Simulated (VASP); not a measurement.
Set up this calculation in VASP 6.6.1, as the native input.

| Item | Value |
| --- | --- |
| Task | single point |
| Functional | PBEsol |
| Potentials or basis | VASP PAW PBE potentials, release 64 (Ca_sv, Cd) |
| Cutoff | 520 eV |
| k mesh | 10 × 10 × 10 |
| Occupations | fermi-dirac, width 0.05 eV |
| Spin | no spin polarisation |
| Dipole correction | no |
| Further INCAR settings | ALGO = Normal; EDIFF = 1e-06; NBANDS = 18 |

The structure of CaCd lies in POSCAR:

```
CaCd
1.0
    3.7577775083      0.0000000000      0.0000000000
    0.0000000000      3.7577775083      0.0000000000
    0.0000000000      0.0000000000      3.7577775083
Ca Cd
1 1
Direct
    0.0000000000      0.0000000000      0.0000000000
    0.5000000000      0.5000000000      0.5000000000
```

The cell comes from a database or a generator and needn't be the stable form of this composition.

The cell isn't the ideal one: volume scaled by 0.96.

These files were run (other wordings do the same):

INCAR

```
  ALGO = Normal
  EDIFF = 1E-6
  ENCUT = 520
  GGA = PS
  ISIF = 2
  ISMEAR = -1
  LASPH = True
  LCHARG = False
  LREAL = False
  LWAVE = False
  NBANDS = 18
  NELM = 100
  PREC = Accurate
  SIGMA = 0.05
```

KPOINTS

```
k-points
0
Gamma
  10 10 10
```

Potentials or basis: VASP PAW PBE potentials, release 64 (Ca_sv, Cd).

The run is started by

```sh
$ cat potpaw_PBE.64/Ca_sv/POTCAR potpaw_PBE.64/Cd/POTCAR > POTCAR
$ mpirun -np 1 vasp_std > vasp.out
```

It gave:

```
Pressure               : 0.5 GPa
Band gap on the k mesh : none (metal or under the smearing width)
```

Caveat: the PAW data sets were made with another functional, which shifts forces and pressure a little.

Wall time 23 s on 1 thread of Intel(R) Xeon(R) Platinum 8488C (Sapphire Rapids), with other jobs on the host, peak memory 0.19 GiB.
